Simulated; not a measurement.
Mg2Pd: what symmetry allows forces and stress to be

```
CELL_PARAMETERS angstrom
-1.88218 1.88218 5.53318
1.54288 -1.54288 5.31506
1.68778 1.34848 -5.42412
ATOMIC_POSITIONS crystal
Mg 0.63388 0.66996 0.00000
Mg 0.37215 0.31981 0.00000
Pd 0.99397 0.01024 0.00000
```

Computed with an electronic-structure code, DFT PBEsol, scalar-relativistic, plane waves, PAW.

Cutoff 420 eV; k points 16×16×16 on the computed 3-atom cell (Γ-centred); Gaussian smearing, width 0.10 eV; no spin polarisation.

This distorted cell has space group Cm, with 2 operations.

Without a calculation: in which directions can each atom feel a force?

A force must be left unchanged by every operation that keeps its atom in place, so it lies in the space that those operations leave fixed. Atoms that the group maps onto each other feel forces of one size.
| atom | site symmetry | operations at the site | equivalent to atom | allowed force (Cartesian) |
| --- | --- | --- | --- | --- |
| Mg1 | m | 2 | 1 | in the plane normal to (0.71, 0.71, 0.00) |
| Mg2 | m | 2 | 2 | in the plane normal to (0.71, 0.71, 0.00) |
| Pd3 | m | 2 | 3 | in the plane normal to (0.71, 0.71, 0.00) |

That leaves 6 independent force components of 9, tied by 2 conditions that the forces sum to zero, so 4 remain. A relaxation in this cell that keeps the symmetry moves the atoms in these directions alone.

And the stress tensor?

It must be invariant under the point group, which leaves 4 independent components: xx = yy. Further linear relations between components hold in this frame.

Do the computed values obey this?

Yes. Forces (eV/Å):
```
Mg1 -0.183  0.183 -0.809
Mg2  0.259 -0.259  0.924
Pd3 -0.076  0.076 -0.115
```

Stress (GPa, compression positive, xx yy zz yz xz xy): -3.96 -3.96 -4.24 -2.35 2.35 3.25. The program imposes the same operations on density, forces and stress, so this confirms the analysis and is no independent test of the calculation.

Run time: the PBEsol single point behind this (3 atoms in its input) took 1.7 min on one thread (processor not recorded). The program was a development build.
